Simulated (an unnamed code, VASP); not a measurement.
# One calculation of Co3O4, two programs

Contents of INCAR:

```
PREC = Accurate
ENCUT = 520
EDIFF = 1E-7
ISMEAR = -1
SIGMA = 0.1
LREAL = False
LASPH = True
NELM = 100
ALGO = Normal
ISIF = 2
LWAVE = False
LCHARG = False
GGA = PE
NBANDS = 64
```

KPOINTS

```
Automatic mesh
0
Gamma
  3 3 3
```

File POSCAR:

```
Co3O4
1.0
    0.0000000000      4.0418500000      4.0418500000
    4.0418500000      0.0000000000      4.0418500000
    4.0418500000      4.0418500000      0.0000000000
Co O
6 8
Direct
    0.7500000000      0.7500000000      0.7500000000
    0.5000000000      0.5000000000      0.5000000000
    0.1250000000      0.1250000000      0.1250000000
    0.6250000000      0.1250000000      0.1250000000
    0.1250000000      0.1250000000      0.6250000000
    0.1250000000      0.6250000000      0.1250000000
    0.8882000000      0.8882000000      0.8882000000
    0.9146000000      0.3618000000      0.3618000000
    0.8882000000      0.8882000000      0.3354000000
    0.3618000000      0.9146000000      0.3618000000
    0.3354000000      0.8882000000      0.8882000000
    0.3618000000      0.3618000000      0.3618000000
    0.8882000000      0.3354000000      0.8882000000
    0.3618000000      0.3618000000      0.9146000000
```

Input for the unnamed code:

```yaml
crystal:
  lattice:
    - [0.0, 4.04185, 4.04185]
    - [4.04185, 0.0, 4.04185]
    - [4.04185, 4.04185, 0.0]
  atoms:
    - { symbol: Co, position: [0.75, 0.75, 0.75] }
    - { symbol: Co, position: [0.5, 0.5, 0.5] }
    - { symbol: Co, position: [0.125, 0.125, 0.125] }
    - { symbol: Co, position: [0.625, 0.125, 0.125] }
    - { symbol: Co, position: [0.125, 0.125, 0.625] }
    - { symbol: Co, position: [0.125, 0.625, 0.125] }
    - { symbol: O, position: [0.8882, 0.8882, 0.8882] }
    - { symbol: O, position: [0.9146, 0.3618, 0.3618] }
    - { symbol: O, position: [0.8882, 0.8882, 0.3354] }
    - { symbol: O, position: [0.3618, 0.9146, 0.3618] }
    - { symbol: O, position: [0.3354, 0.8882, 0.8882] }
    - { symbol: O, position: [0.3618, 0.3618, 0.3618] }
    - { symbol: O, position: [0.8882, 0.3354, 0.8882] }
    - { symbol: O, position: [0.3618, 0.3618, 0.9146] }
hamiltonian:
  xc: pbe
  pseudopotentials: { kind: paw }
basis:
  ecutwfc: 420
kpoints:
  mp_grid: { grid: [3, 3, 3] }
scf:
  occupations: { method: fermi_dirac, width: 0.1 }
  lower_state_search: "off"
  algorithm: density_mixing
  max_iter: 60
  mixing: { algorithm: anderson, ndim: 8, beta: 0.05, preconditioner: none }
output:
  forces: true
  stress: true
```

Alike in both runs: task single point; functional PBE; k mesh 3 × 3 × 3; occupations fermi-dirac, width 0.1 eV; no spin polarisation.

|  | VASP | unnamed code |
| --- | --- | --- |
| version | VASP 6.6.1 | unnamed code |
| potentials or method | VASP PAW PBE potentials, release 64 (Co, O) | PAW, plane waves, scalar-relativistic |
| plane-wave cutoff (eV) | 520 | 420 |
| valence electrons in the cell | 102 | 150 |

VASP gave:

| Property | Result |
| --- | --- |
| pressure (GPa) | -1.7 |
| rms of the force components (eV/Å) | 0.345 |

**Question.** Which values does the unnamed code return?

**Answer.** Pressure (GPa): -1.8; rms of the force components (eV/Å): 0.330.

Atom by atom the forces differ by 0.015 eV/Å (rms over components). The two sets of potentials don't hold the same shells in valence.

Caveats: the k mesh is coarse (spacing up to 0.45 Å⁻¹), so the values aren't converged; an odd mesh through Γ misses points on the zone boundary, where band edges often lie. As with any semilocal functional, this PBE gap is likely too small. Spin polarisation is off, so any magnetic state and its effect on volume and gap are missing.

Time and hardware:

|  | unnamed code | VASP |
| --- | --- | --- |
| wall time | 2 s | not given |
| run on | 2 threads | 1 core |
| processor | Arm Neoverse V2 | Intel Xeon Platinum 8488C (Sapphire Rapids) |
| launch command | `dft run input.yaml --threads 2 --pin off --max-ram 5120MiB --backend cpu --events-out ev --progress --plain --runs-dir out` | `mpirun -np 1 vasp_std > vasp.out` |

Each run was timed once on a shared host, so it is rough. A time includes anything else that the run computed. The unnamed code was a development build.
